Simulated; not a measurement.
**SrCd: do energies and stresses tell the same story?**

Computed with DFT r2SCAN, scalar-relativistic, plane waves, PAW.

Cutoff 500 eV; k points 10×10×10 on the computed 2-atom cell (Γ-centred); Gaussian smearing, width 0.10 eV; no spin polarisation.

Relaxed cell: Pm-3m, a = 4.044 Å, b = 4.044 Å, c = 4.044 Å, α = 90.00°, β = 90.00°, γ = 90.00°, 2 atoms in the primitive cell. Whether it is the stable form of this composition wasn't checked.

Energies at zero smearing and pressures from the stress tensor, at volumes with shape and atoms relaxed:
| V (Å³/atom) | E − E(first) (meV/atom) | P (GPa) |
| --- | --- | --- |
| 29.102 | 0.00 | 4.43 |
| 30.094 | -22.88 | 3.06 |
| 31.086 | -38.04 | 1.89 |
| 32.078 | -46.61 | 0.88 |
| 33.070 | -49.42 | 0.02 |
| 34.062 | -47.20 | -0.73 |
| 35.054 | -40.59 | -1.38 |
| 36.377 | -26.05 | -2.10 |

Q: Check P = −dE/dV between neighbouring volumes, and get the bulk modulus from the pressures alone.

A: With 1 eV/Å³ = 160.2 GPa:
| middle V (Å³/atom) | −ΔE/ΔV (GPa) | mean P (GPa) |
| --- | --- | --- |
| 29.598 | 3.695 | 3.742 |
| 30.590 | 2.449 | 2.472 |
| 31.582 | 1.383 | 1.386 |
| 32.574 | 0.455 | 0.450 |
| 33.566 | -0.359 | -0.359 |
| 34.558 | -1.066 | -1.058 |
| 35.716 | -1.761 | -1.743 |

The two differ by 0.05 GPa at most. The mean of two end pressures misses the average over a step by about ΔV² P″/12, up to 0.02 GPa here; with that taken off 0.03 GPa remains. The stress is the derivative of the free energy, not of the energy at zero smearing, and with free energies 0.00 GPa remains. Around V = 33.070 Å³/atom, the two neighbours give B = −V ΔP/ΔV = 33.070 × 1.62 / 1.984 = 27.0 GPa, against B0 = 26.8 GPa from the Birch–Murnaghan fit of the energies.

Wall-clock times with 2 atoms in the input, where recorded: r2SCAN single point (8 runs), 7.2 to 28 s each on one thread of Arm Neoverse V2; r2SCAN cell relaxation, 39 s on one thread of Arm Neoverse V1. Launch command: `dft run input.yaml --threads 1 --pin off --max-ram 2560MiB --backend cpu --events-out ev --progress --plain --runs-dir out`. Each time covers all that its run computed. The hosts were shared, so the times are rough. The program was a development build.
